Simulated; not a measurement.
## FePt$_{3}$: levels along high-symmetry lines

```
Fe Pt
1.0
     3.86400    0.00000    0.00000
     0.00000    3.86400    0.00000
     0.00000    0.00000    3.86400
Fe Pt
1 3
Direct
  0.00000 0.00000 0.00000
  0.00000 0.50000 0.50000
  0.50000 0.00000 0.50000
  0.50000 0.50000 0.00000
```

Atom numbers follow the list: Fe1, Pt2, Pt3, Pt4.

The conventional cell has a = 3.864 Å, b = 3.864 Å, c = 3.864 Å, α = 90.00°, β = 90.00°, γ = 90.00°. Around Fe (atom 1) lie 12 Pt at 2.73 Å. Pt (atom 2) has 4 Fe at 2.73 Å and 8 Pt at 2.73 Å as nearest neighbours.

The cell comes from COD entry 9013737, which wasn't checked; take it as a given geometry.

The magnetic state is the one reached from the start moments; no search over orders was made, so it needn't be the ground state.

Spin–orbit coupling is left out, though it moves levels of the heavy atoms by tenths of an eV or more.

Method: DFT, PBE, all-electron LAPW, scalar-relativistic.

Sampling and basis: a Γ-centred 9×9×9 k mesh, Fermi–Dirac smearing of 0.08 eV, basis error target 1 meV/atom, spin-polarised from start moments Fe1 3 μB, ending with a cell moment of 4.14 μB.

Points in fractions of the reciprocal vectors of this cell: Γ (0, 0, 0), X (0, 0.5, 0), M (0.5, 0.5, 0), R (0.5, 0.5, 0.5). The path joins them by straight lines in the order Γ–X–M–Γ–R–X–R–M; legs that retrace an earlier one aren't tabulated. Energies are in eV from the Fermi level.

(1) Metal or insulator at this level of theory?

(2) Tabulate bands 65 to 72 of the spin-down channel, counted from the lowest band of the run, along the path.

Results:

(1) No gap opens: metallic or semimetallic.

(2) 
```tsv
k (1/Å)	point	band 65	band 66	band 67	band 68	band 69	band 70	band 71	band 72
0.00	Γ	0.18	0.70	0.70	0.70	0.99	0.99	1.19	1.19
0.12		0.12	0.23	0.23	0.70	0.93	0.97	1.00	1.00
0.23		-0.53	-0.53	-0.08	0.45	0.70	0.78	0.78	0.88
0.35		-1.25	-1.04	-0.51	-0.39	0.51	0.51	0.68	0.70
0.46		-1.81	-1.44	-1.08	-0.73	0.20	0.20	0.48	0.70
0.58		-2.08	-2.08	-1.41	-0.81	-0.08	-0.08	0.29	0.64
0.70		-2.12	-2.12	-1.79	-0.79	-0.29	-0.29	0.16	0.58
0.81	X	-2.11	-2.11	-1.96	-0.77	-0.36	-0.36	0.11	0.55
0.93		-2.09	-1.94	-1.94	-0.92	-0.39	-0.21	0.14	0.56
1.05		-2.04	-1.89	-1.66	-1.20	-0.48	0.07	0.18	0.38
1.16		-1.96	-1.90	-1.52	-1.44	-0.69	0.15	0.20	0.41
1.28		-2.05	-1.86	-1.85	-1.37	-1.02	0.01	0.18	0.44
1.39		-2.34	-2.18	-1.72	-1.48	-1.37	-0.06	0.15	0.17
1.51		-2.58	-2.45	-1.72	-1.63	-1.62	-0.09	-0.03	0.11
1.63	M	-2.62	-2.61	-1.88	-1.73	-1.57	-0.10	-0.10	0.10
1.79		-2.60	-2.37	-1.72	-1.58	-1.48	-0.06	0.02	0.13
1.95		-2.42	-2.00	-1.91	-1.10	-1.01	0.08	0.22	0.28
2.12		-2.14	-2.12	-1.34	-0.80	-0.49	0.29	0.31	0.37
2.28		-1.77	-1.57	-0.77	-0.73	-0.01	0.47	0.54	0.55
2.45		-1.20	-1.03	-0.30	-0.27	0.37	0.74	0.75	0.79
2.61		-0.13	-0.04	0.08	0.55	0.62	0.92	0.93	0.98
2.78	Γ	0.18	0.70	0.70	0.70	0.99	0.99	1.19	1.19
2.98		-0.33	-0.33	-0.04	0.32	0.58	0.86	0.86	1.06
3.18		-1.38	-1.38	-0.78	-0.59	0.47	0.48	0.48	1.01
3.38		-1.74	-1.64	-1.64	-1.18	0.13	0.13	0.39	0.97
3.58		-2.65	-1.87	-1.87	-1.38	0.08	0.08	0.32	0.93
3.78		-2.73	-1.94	-1.94	-1.27	0.26	0.31	0.31	0.89
3.98		-1.51	-1.46	-1.46	-0.96	0.22	0.51	0.51	0.84
4.18	R	-0.77	-0.77	-0.77	-0.59	0.21	0.21	0.21	0.81
4.35		-1.40	-1.28	-1.03	-1.02	0.18	0.52	0.56	0.79
4.51		-2.41	-1.85	-1.56	-1.38	0.10	0.57	0.66	0.70
4.68		-2.51	-2.10	-2.03	-1.34	-0.02	0.39	0.50	0.63
4.84		-2.44	-2.16	-2.11	-1.21	-0.13	0.12	0.31	0.50
5.01		-2.15	-2.01	-1.57	-1.38	-0.14	-0.13	0.23	0.39
5.17		-2.12	-1.93	-1.80	-1.05	-0.30	-0.20	0.16	0.54
5.33	X	-2.11	-2.11	-1.96	-0.77	-0.36	-0.36	0.11	0.55
6.48	R	-0.77	-0.77	-0.77	-0.59	0.21	0.21	0.21	0.81
6.60		-1.08	-1.08	-0.91	-0.87	0.14	0.46	0.46	0.83
6.72		-1.60	-1.60	-1.45	-1.21	-0.05	0.54	0.54	0.91
6.83		-2.09	-2.07	-2.07	-1.47	-0.36	0.41	0.41	0.74
6.95		-2.40	-2.40	-1.94	-1.67	-0.73	0.23	0.23	0.54
7.06		-2.57	-2.57	-1.79	-1.77	-1.14	0.06	0.06	0.33
7.18		-2.62	-2.62	-1.86	-1.63	-1.53	-0.06	-0.06	0.16
7.30	M	-2.62	-2.61	-1.88	-1.73	-1.57	-0.10	-0.10	0.10
```

Time and hardware: the run behind this (4 atoms in its input) needed 4.8 min of wall time on one thread of Arm Neoverse V2, with a peak memory of 1.1 GiB. Launch command: `dft run input.yaml --threads 1 --pin off --max-ram 6144MiB --backend cpu --events-out ev --progress --plain --runs-dir out`. The host was shared, and the program was a development build.
